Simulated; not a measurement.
Computed with DFT PBE, scalar-relativistic, plane waves, PAW. All cells share a 420 eV cutoff and Γ-centred k meshes spaced at most about 0.3 Å⁻¹ (about 0.25 or finer for metals, 2π included). No spin polarisation.

All energies are static (0 K, no zero-point motion).

Compare these two cells of ZrTiN2, each relaxed at this level.

A. Space group R-3m (No. 166), trigonal, a = 3.139 Å, c = 15.292 Å. Zr is surrounded by 6 N at 2.26 Å, 6 Ti at 3.13 Å and 6 Zr at 3.14 Å; around Ti lie 6 N at 2.17 Å, 6 Zr at 3.13 Å and 6 Ti at 3.14 Å; N has 3 Ti at 2.17 Å and 3 Zr at 2.26 Å.

B. Space group P-6m2 (No. 187), hexagonal, a = 3.075 Å, c = 5.312 Å. Zr has 6 N at 2.26 Å, 6 Zr at 3.08 Å and 6 Ti at 3.19 Å; around Ti lie 6 N at 2.18 Å, 6 Ti at 3.08 Å and 6 Zr at 3.19 Å; N has 3 Ti at 2.18 Å and 3 Zr at 2.26 Å.

Problem. Which is lower in energy, and by how much?

Solution. A is lower, by 86 meV/atom. A has Zr and Ti ordered on rock salt sites, space group R-3m (No. 166), 10.9 Å³/atom and no gap on its mesh; B has space group P-6m2 (No. 187), 10.9 Å³/atom and no gap. Origin: A, reached from a Materials Project cell; B, invented. Shaken at random and relaxed again, B came back.

Cells without such a test can be saddle points.
